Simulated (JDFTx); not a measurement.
# TiSi (Amm2) in JDFTx: reference runs

How does TiSi come out in PBEsol? The cell is run as given and disturbed.

Everything below comes from runs of JDFTx 1.7.0 (patched build). Logs are shortened: lines on timing, memory, paths and dates and some standing lists are left out, and cuts for length are marked. The log counts tension as positive stress, the text compression.

### 1 The structure

Symmetry: Amm2, No. 38, orthorhombic system. The conventional cell has a = 3.799 Å, b = 3.613 Å, c = 4.279 Å, α = 90.00°, β = 90.00°, γ = 90.00°. Around Ti (site symmetry mm2) lie 8 Si at 2.62 to 2.90 Å and 4 Ti at 2.80 Å. Si (site symmetry mm2) is surrounded by 8 Ti at 2.62 to 2.90 Å and 4 Si at 2.80 Å.

The cell comes from a database or a generator and needn't be the stable form of this composition.

### 2 Single point, PBEsol

File TiSi.in:

```
lattice \
    7.1789731714     0.0000000000     0.0000000000 \
    0.0000000000     3.4141625202    -3.4141625202 \
    0.0000000000     4.0430331388     4.0430331388
coords-type Lattice
ion Ti     0.0000000000     0.0448360000     0.0448360000 1
ion Si     0.5000000000     0.5566640000     0.5566640000 1

ion-species pseudo/Ti.upf
ion-species pseudo/Si.upf
elec-cutoff 42 336
elec-ex-corr gga-PBEsol
kpoint-folding 7 10 10
elec-smearing Fermi 0.0018374661
elec-n-bands 14
electronic-SCF nIterations 100 energyDiffThreshold 1e-09
electronic-minimize nIterations 30 energyDiffThreshold 1e-7
converge-empty-states yes
forces-output-coords Cartesian

dump-name run.$VAR
dump End Ecomponents EigStats BandEigs Kpoints Forces Stress ElecDensity Dtot KEdensity
```

Potentials or basis: PseudoDojo-SR-PBEsol-0.4.1-standard with smoothed tails.

Command:

```
$ jdftx -c 1 -i TiSi.in -o TiSi.out
```

Standard output:

```text
*************** JDFTx 1.7.0 (patched build) ***************

Input parsed successfully to the following command list (including defaults):
[... the input with its defaults ...]

---------- Setting up symmetries ----------

Found 8 point-group symmetries of the bravais lattice
Found 4 space-group symmetries with basis
Applied RMS atom displacement 0 bohrs to make symmetries exact.

---------- Initializing the Grid ----------
R =
[      7.17897            0            0  ]
[            0      3.41416     -3.41416  ]
[            0      4.04303      4.04303  ]
unit cell volume = 198.191
G =
[   0.875221          0         -0  ]
[         -0   0.920165   0.777039  ]
[          0  -0.920165   0.777039  ]
Minimum fftbox size, Smin = [  60  44  44  ]
Chosen fftbox size, S = [  60  48  48  ]

---------- Initializing tighter grid for wavefunction operations ----------
R =
[      7.17897            0            0  ]
[            0      3.41416     -3.41416  ]
[            0      4.04303      4.04303  ]
unit cell volume = 198.191
G =
[   0.875221          0         -0  ]
[         -0   0.920165   0.777039  ]
[          0  -0.920165   0.777039  ]
Minimum fftbox size, Smin = [  44  32  32  ]
Chosen fftbox size, S = [  48  32  32  ]

---------- Exchange Correlation functional ----------
Initalized PBEsol GGA exchange.
Initalized PBEsol GGA correlation.

---------- Setting up pseudopotentials ----------
Width of ionic core gaussian charges (only for fluid interactions / plotting) set to 0

Reading pseudopotential file 'pseudo/Ti.upf':
  'Ti' pseudopotential, 'PBESOL' functional
  Generated using ONCVPSP code by D. R. Hamann
  12 valence electrons, 4 orbitals, 6 projectors, 1001 radial grid points, with lMax = 2
    3S    l: 0   occupation:  2.0   eigenvalue: -2.295026
    3P    l: 1   occupation:  6.0   eigenvalue: -1.424955
    3D    l: 2   occupation:  2.0   eigenvalue: -0.157121
    4S    l: 0   occupation:  2.0   eigenvalue: -0.164537
  Core radius for overlap checks: 1.61 bohrs.

Reading pseudopotential file 'pseudo/Si.upf':
  'Si' pseudopotential, 'PBESOL' functional
  Generated using ONCVPSP code by D. R. Hamann
  4 valence electrons, 2 orbitals, 6 projectors, 1001 radial grid points, with lMax = 2
    3S    l: 0   occupation:  2.0   eigenvalue: -0.395742
    3P    l: 1   occupation:  2.0   eigenvalue: -0.149099
  Core radius for overlap checks: 1.86 bohrs.

Initialized 2 species with 2 total atoms.

Folded 1 k-points by 7x10x10 to 700 k-points.

---------- Setting up k-points, bands, fillings ----------
Adding inversion symmetry to k-mesh for non-inversion-symmetric unit cell.
Reduced to 124 k-points under symmetry.
Computing the number of bands and number of electrons
Calculating initial fillings.
nElectrons:  16.000000   nBands: 14   nStates: 124

----- Setting up reduced wavefunction bases (one per k-point) -----
average nbasis = 2576.647 , ideal nbasis = 2576.628

---------- Setting up ewald sum ----------
Optimum gaussian width for ewald sums = 2.072206 bohr.
Real space sum over 1089 unit cells with max indices [  4  5  5  ]
Reciprocal space sum over 1815 terms with max indices [  7  5  5  ]

---------- Allocating electronic variables ----------
Initializing wave functions:  linear combination of atomic orbitals
Ti pseudo-atom occupations:   s ( 2 2 )  p ( 6 )  d ( 2 )
Si pseudo-atom occupations:   s ( 2 )  p ( 2 )
	FillingsUpdate:  mu: +0.546418997  nElectrons: 16.000000
LCAOMinimize: Iter:   0  F: -62.2194435235266212  |grad|_K:  1.164e-03  alpha:  1.000e+00
	FillingsUpdate:  mu: +0.521584823  nElectrons: 16.000000
LCAOMinimize: Iter:   1  F: -62.2239423754405863  |grad|_K:  1.403e-04  alpha:  2.526e-01  linmin:  5.298e-02  cgtest: -2.402e-01
	FillingsUpdate:  mu: +0.522274061  nElectrons: 16.000000
[... 7 lines of inner loops ...]
LCAOMinimize: Iter:   5  F: -62.2241204517102560  |grad|_K:  1.315e-07  alpha:  7.430e-01  linmin: -3.299e-04  cgtest: -4.856e-03
	FillingsUpdate:  mu: +0.522849645  nElectrons: 16.000000
LCAOMinimize: Iter:   6  F: -62.2241204517781270  |grad|_K:  4.115e-08  alpha:  2.821e-01  linmin:  2.254e-03  cgtest: -8.142e-03
LCAOMinimize: Converged (|Delta F|<1.000000e-06 for 2 iters).

-------- Electronic minimization -----------
Will mix electronic density at each iteration.
	FillingsUpdate:  mu: +0.522849645  nElectrons: 16.000000
	FillingsUpdate:  mu: +0.501287124  nElectrons: 16.000000
SCF: Cycle:  0   F: -62.285697161651719   dF: -6.158e-02   |Residual|: 1.103e-01   |deigs|: 2.868e-02
	FillingsUpdate:  mu: +0.482918712  nElectrons: 16.000000
SCF: Cycle:  1   F: -62.295618183432417   dF: -9.921e-03   |Residual|: 3.609e-02   |deigs|: 2.791e-02
	FillingsUpdate:  mu: +0.485580348  nElectrons: 16.000000
SCF: Cycle:  2   F: -62.297658615827714   dF: -2.040e-03   |Residual|: 1.886e-02   |deigs|: 4.090e-03
	FillingsUpdate:  mu: +0.483388865  nElectrons: 16.000000
SCF: Cycle:  3   F: -62.297834632362431   dF: -1.760e-04   |Residual|: 4.681e-03   |deigs|: 3.828e-03
	FillingsUpdate:  mu: +0.483856423  nElectrons: 16.000000
SCF: Cycle:  4   F: -62.297839727869928   dF: -5.096e-06   |Residual|: 1.479e-03   |deigs|: 8.925e-04
	FillingsUpdate:  mu: +0.483601162  nElectrons: 16.000000
SCF: Cycle:  5   F: -62.297843621722556   dF: -3.894e-06   |Residual|: 1.841e-04   |deigs|: 4.563e-04
	FillingsUpdate:  mu: +0.483619984  nElectrons: 16.000000
SCF: Cycle:  6   F: -62.297843764991669   dF: -1.433e-07   |Residual|: 7.249e-05   |deigs|: 1.243e-04
	FillingsUpdate:  mu: +0.483619148  nElectrons: 16.000000
SCF: Cycle:  7   F: -62.297843831057726   dF: -6.607e-08   |Residual|: 2.156e-05   |deigs|: 2.631e-04
	FillingsUpdate:  mu: +0.483621288  nElectrons: 16.000000
SCF: Cycle:  8   F: -62.297843843763040   dF: -1.271e-08   |Residual|: 8.549e-06   |deigs|: 1.352e-04
	FillingsUpdate:  mu: +0.483622635  nElectrons: 16.000000
SCF: Cycle:  9   F: -62.297843849044241   dF: -5.281e-09   |Residual|: 2.956e-06   |deigs|: 5.375e-05
	FillingsUpdate:  mu: +0.483622496  nElectrons: 16.000000
SCF: Cycle: 10   F: -62.297843850256285   dF: -1.212e-09   |Residual|: 5.041e-06   |deigs|: 2.242e-05
	FillingsUpdate:  mu: +0.483623107  nElectrons: 16.000000
SCF: Cycle: 11   F: -62.297843850789661   dF: -5.334e-10   |Residual|: 1.794e-06   |deigs|: 2.299e-05
	FillingsUpdate:  mu: +0.483623325  nElectrons: 16.000000
SCF: Cycle: 12   F: -62.297843850899241   dF: -1.096e-10   |Residual|: 3.359e-07   |deigs|: 1.478e-05
SCF: Converged (|Delta E|<1.000000e-09 for 2 iters).

Setting wave functions to eigenvectors of Hamiltonian
Converging empty states (this may take a while): |deigs|: 7.676e-05

# Stress tensor in Cartesian coordinates [Eh/a0^3]:
[  0.000131675            0            0  ]
[            0  0.000144012            0  ]
[            0            0  0.000184601  ]

# Ionic positions in lattice coordinates:
ion Ti   0.000000000000000   0.044836000000000   0.044836000000000 1
ion Si   0.500000000000000   0.556664000000000   0.556664000000000 1

# Forces in Cartesian coordinates:
force Ti   0.000000000000000   0.000000000000000   0.000820637870949 1
force Si   0.000000000000000  -0.000000000000000  -0.000816937978903 1

# Energy components:
   Eewald =      -44.9942790996318891
       EH =       14.9672860776533607
     Eloc =      -49.4790941387526502
      Enl =        1.0116379279754812
      Exc =      -10.2649070536718572
 Exc_core =        1.2798270066723363
       KE =       25.1820054469141503
-------------------------------------
     Etot =      -62.2975238328410654
       TS =        0.0003200180581748
-------------------------------------
        F =      -62.2978438508992411

IonicMinimize: Iter:   0  F: -62.297843850899241  |grad|_K:  4.727e-04
IonicMinimize: None of the convergence criteria satisfied after 0 iterations.

#--- Lowdin population analysis ---
# oxidation-state Ti +0.388
# oxidation-state Si -0.261

Dumping 'run.eigStats' ...
	eMin: -1.589590 at state 0 ( [ +0.000000 +0.000000 +0.000000 ] spin 0 )
	HOMO: +0.483361 at state 17 ( [ +0.000000 +0.200000 +0.400000 ] spin 0 )
	mu  : +0.483623
	LUMO: +0.483760 at state 81 ( [ +0.285714 +0.200000 -0.400000 ] spin 0 )
	eMax: +0.858990 at state 108 ( [ +0.428571 +0.200000 +0.200000 ] spin 0 )
	HOMO-LUMO gap: +0.000400
	Optical gap  : +0.013739 at state 81 ( [ +0.285714 +0.200000 -0.400000 ] spin 0 )
Done!
```

Wall time 1.9 min (1 thread of Intel Xeon 6975P-C (Granite Rapids), shared host); peak memory 0.3 GiB.

Results:

```yaml
Free_energy: -1695.2107 eV
Pressure: -4.5 GPa
Largest_force: 0.042 eV/Å
Band_gap_on_the_k_mesh: none (metal or under the smearing width)
Loewdin_charges: Ti +0.39; Si -0.26 e
```

Forces in eV/Å, atoms in the order of the input:
```
Ti   0.000  0.000  0.042
Si   0.000  0.000 -0.042
```

Stress tensor (GPa, compression positive):
```
-3.87  0.00  0.00
 0.00 -4.24  0.00
 0.00  0.00 -5.43
```

Caveat: the atomic charges don't sum to the cell's charge.

### 3 Single point, PBEsol (atoms moved at random, drawn with an rms of 0.05 Å)

TiSi.in, as its differences from that of step 2:

```diff
@@ -5,4 +5,4 @@
 coords-type Lattice
-ion Ti     0.0000000000     0.0448360000     0.0448360000 1
-ion Si     0.5000000000     0.5566640000     0.5566640000 1
+ion Ti     0.0018420000     0.0452910000     0.0594410000 1
+ion Si     0.5029620000     0.5558540000     0.5656250000 1
 
@@ -21,2 +21,2 @@
 dump-name run.$VAR
-dump End Ecomponents EigStats BandEigs Kpoints Forces Stress ElecDensity Dtot KEdensity
+dump End Ecomponents EigStats BandEigs Kpoints Forces Stress
```

Potentials or basis: PseudoDojo-SR-PBEsol-0.4.1-standard with smoothed tails.

Command:

```
$ jdftx -c 1 -i TiSi.in -o TiSi.out
```

Run time: 5.6 min. Hardware: 1 thread of Intel Xeon 6975P-C (Granite Rapids), shared host; peak memory 0.75 GiB.

Results (log left out):

```
Free energy            : -1695.2109 eV
Pressure               : -4.5 GPa
Largest force          : 0.067 eV/Å
Band gap on the k mesh : none (metal or under the smearing width)
Loewdin charges        : Ti +0.39; Si -0.26 e
```

Forces on the atoms (eV/Å):
```
Ti   0.035  0.050  0.030
Si  -0.035 -0.050 -0.030
```

Stress tensor (GPa, compression positive):
```
-3.90  0.01  0.01
 0.01 -4.22  0.00
 0.01  0.00 -5.47
```

Levels at points of the mesh, in eV from the Fermi level:
| k point | band 4 | band 5 | band 6 | band 7 | band 8 | band 9 | band 10 | band 11 | band 12 |
| --- | --- | --- | --- | --- | --- | --- | --- | --- | --- |
| (0.00, 0.00, 0.00) | -32.42 | -11.61 | -2.34 | -1.55 | -1.02 | 1.68 | 2.39 | 2.86 | 5.18 |
| (0.00, 0.00, 0.50) | -32.44 | -7.53 | -6.23 | -2.77 | -0.82 | 1.74 | 2.34 | 4.30 | 4.87 |
| (0.00, 0.50, 0.00) | -32.44 | -7.53 | -6.23 | -2.76 | -0.82 | 1.74 | 2.34 | 4.30 | 4.87 |
| (0.00, 0.50, 0.50) | -32.80 | -5.79 | -3.76 | -1.32 | -1.24 | -0.81 | -0.21 | 2.96 | 3.21 |

Caveat: the atomic charges don't sum to the cell's charge.
